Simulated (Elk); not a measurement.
Crystal: NaI.

```
CELL_PARAMETERS angstrom
0.00000 3.23640 3.23640
3.23640 0.00000 3.23640
3.23640 3.23640 0.00000
ATOMIC_POSITIONS crystal
I 0.50000 0.50000 0.50000
Na 0.00000 0.00000 0.00000
```

Base run:

| Item | Value |
| --- | --- |
| Program | Elk 11.2.3 (patched build) |
| Functional | PBE |
| Potentials or basis | APW+lo |
| rgkmax | 8 |
| k mesh | 7 × 7 × 7 |
| Occupations | fermi-dirac, width 0.05 eV |
| Spin | spin-orbit coupling, no magnetisation |

Its results: band gap on the k mesh 3.32 eV, direct.

The run is repeated on the same cell with these changes: spin from spin-orbit coupling, no magnetisation to no spin polarisation. What comes out?

Band gap on the k mesh 3.65 eV, direct.

Spin-orbit coupling splits the band edges, which narrows the gap.

Caveats: some core charge leaks from the spheres; spin-orbit coupling enters by a second variation, which tends to give splittings of heavy p shells too low and no reliable volumes (some runs); spin-orbit coupling is left out, which moves the levels of the heavy elements (some runs).

Wall time of the runs with 2 atoms in the input: PBE band structure, 7.3 s; PBE band structure with spin-orbit coupling, 75 s. They ran on 4 threads of Intel Xeon Platinum 8488C (Sapphire Rapids). Launch command: `OMP_NUM_THREADS=4 elk`. Each time covers all that its run computed. The hosts were shared with other jobs.
